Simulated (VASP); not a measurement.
# Hybrid whose share of exact exchange follows its own dielectric constant for 5 compounds in the zincblende structure

dielectric-dependent range-separated hybrid (full exchange at short range), share of exact exchange made self-consistent with the dielectric constant, VASP 6.6.1. Valence electrons counted for the screening: 8; Cycles of the dielectric constant: 3; k mesh: 4 × 4 × 4; ENCUT (eV): 450.

| System | Gap, path and mesh (eV) | Direct gap, path and mesh (eV) | Share of exact exchange (from 1/ε∞) | Screening parameter (1/Å) |
|---|---|---|---|---|
| GaN | 3.63 | 3.63 | 0.195 | 1.36 |
| BP | 2.13 | 4.54 | 0.119 | 1.30 |
| GaP | 2.42 | 3.06 | 0.115 | 1.18 |
| ZnS | 4.27 | 4.27 | 0.204 | 1.25 |
| CdS | 2.97 | 2.97 | 0.204 | 1.20 |

Limits: Unscreened exchange converges slowly with the k mesh, and this mesh is modest; the dielectric constant comes from finite fields on this mesh and isn't converged with it; the cycles sample the exchange on half the mesh in each direction and the last run on all of it, so only the last gap is the result.

## Input for BP

INCAR.step1:
```
ALGO = Normal
EDIFF = 1E-8
ENCUT = 450
GGA = PE
GGA_COMPAT = False
ISIF = 2
ISMEAR = 0
KPAR = 4
LASPH = True
LCALCEPS = True
LCHARG = False
LREAL = False
LWAVE = True
NELM = 150
PREC = Accurate
SIGMA = 0.02
```

INCAR.step2, as INCAR.step1 but for:
```
- EDIFF = 1E-8
+ AEXX = 0.118
+ BEXX = 1.0
+ EDIFF = 1E-7
+ HFRCUT = -1
+ HFSCREEN = 1.296
+ ISTART = 1
+ LHFCALC = True
+ LMODELHF = True
+ NKRED = 2
+ PRECFOCK = Fast
```

INCAR.step3, as INCAR.step2 but for:
```
- AEXX = 0.118
- HFSCREEN = 1.296
+ AEXX = 0.1194
+ HFSCREEN = 1.297
```

INCAR.step5, as INCAR.step3 but for:
```
- EDIFF = 1E-7
- LCALCEPS = True
- LWAVE = True
- NKRED = 2
+ EDIFF = 1E-6
+ LWAVE = False
```

KPOINTS:
```
k-points
0
Gamma
  4 4 4
```

KPOINTS_OPT:
```
path GXWKGLUWLK,UX
5
line-mode
reciprocal
 0.0000000000  0.0000000000  0.0000000000  G
 0.5000000000  0.0000000000  0.5000000000  X

 0.5000000000  0.0000000000  0.5000000000  X
 0.5000000000  0.2500000000  0.7500000000  W

 0.5000000000  0.2500000000  0.7500000000  W
 0.3750000000  0.3750000000  0.7500000000  K

 0.3750000000  0.3750000000  0.7500000000  K
[... 10 lines left out ...]

 0.5000000000  0.2500000000  0.7500000000  W
 0.5000000000  0.5000000000  0.5000000000  L

 0.5000000000  0.5000000000  0.5000000000  L
 0.3750000000  0.3750000000  0.7500000000  K

 0.6250000000  0.2500000000  0.6250000000  U
 0.5000000000  0.0000000000  0.5000000000  X
```

POSCAR:
```
BP
1.0
    0.0000000000      2.2690000000      2.2690000000
    2.2690000000      0.0000000000      2.2690000000
    2.2690000000      2.2690000000      0.0000000000
P B
1 1
Direct
    0.7500000000      0.7500000000      0.7500000000
    0.0000000000      0.0000000000      0.0000000000
```

Commands (each step's output is kept before the next begins):
```
cat potpaw_PBE.64/P/POTCAR potpaw_PBE.64/B/POTCAR > POTCAR
cp INCAR.step1 INCAR
mpirun -np 4 vasp_std > vasp.out
cp INCAR.step2 INCAR
mpirun -np 4 vasp_std > vasp.out
cp INCAR.step3 INCAR
mpirun -np 4 vasp_std > vasp.out
mpirun -np 4 vasp_std > vasp.out
cp INCAR.step5 INCAR
mpirun -np 4 vasp_std > vasp.out
```

Cost: 5 timed runs behind this (inputs of 2 atoms) took 2.6 to 14 min of wall time each (median 8.5 min), on 4 MPI ranks of various Intel Xeon processors. The hosts were shared with other jobs, which can slow a run.
